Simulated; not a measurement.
# SnSb: the cost of one run

Method: DFT PBE, scalar-relativistic, plane waves, PAW.

2 further runs of the same task are left out: 1 that didn't finish, 1 set aside as unsound or not needed.

## 1. The structure to begin with

The structure is cubic, space group Fm-3m (No. 225). The conventional cell has a = 6.130 Å, b = 6.130 Å, c = 6.130 Å, α = 90.00°, β = 90.00°, γ = 90.00°. Sn (site symmetry m-3m) has 6 Sb at 3.06 to 3.07 Å as nearest neighbours. Around Sb (site symmetry m-3m) lie 6 Sn at 3.06 to 3.07 Å.

Structure file:

```
CELL_PARAMETERS angstrom
0.00000 3.06500 3.06500
3.06500 0.00000 3.06500
3.06500 3.06500 0.00000
ATOMIC_POSITIONS crystal
Sn 0.00000 0.00000 0.00000
Sb 0.50000 0.50000 0.50000
```

The structure comes from the Crystallography Open Database.

## 2. A distortion of lower symmetry

Against the listed cell: strain xx, yy, zz, yz, xz, xy = -1.3, -2.1, -3.2, +0.0, +0.0, +0.1 %; atoms moved by 0.25 Å root mean square, at most 0.25 Å.

Contents of input.yaml:

```yaml
crystal:
  lattice:
    - [0.0016551, 3.0017384, 2.9667361]
    - [3.0236838, 0.0016551, 2.9667361]
    - [3.0253389, 3.0033935, 0.0]
  atoms:
    - { symbol: Sn, position: [0.0407830343, 0.0407830343, -0.0407830343] }
    - { symbol: Sb, position: [0.4592169657, 0.4592169657, 0.5407830343] }
basis:
  ecutwfc: 420
kpoints:
  mp_grid: { grid: [10, 10, 10] }
hamiltonian:
  xc: pbe
scf:
  occupations: { method: gaussian, width: 0.1 }
output:
  forces: true
  stress: true
  eigenvalues: true
```

The run is started by

```
dft run input.yaml --threads 1 --pin off --max-ram 1331MiB --backend cpu --events-out ev --progress --plain --runs-dir out
```

What time and memory should one allow on 1 thread of an x86-64 CPU, shared host?

About 47 s, with a peak of 0.59 GiB.
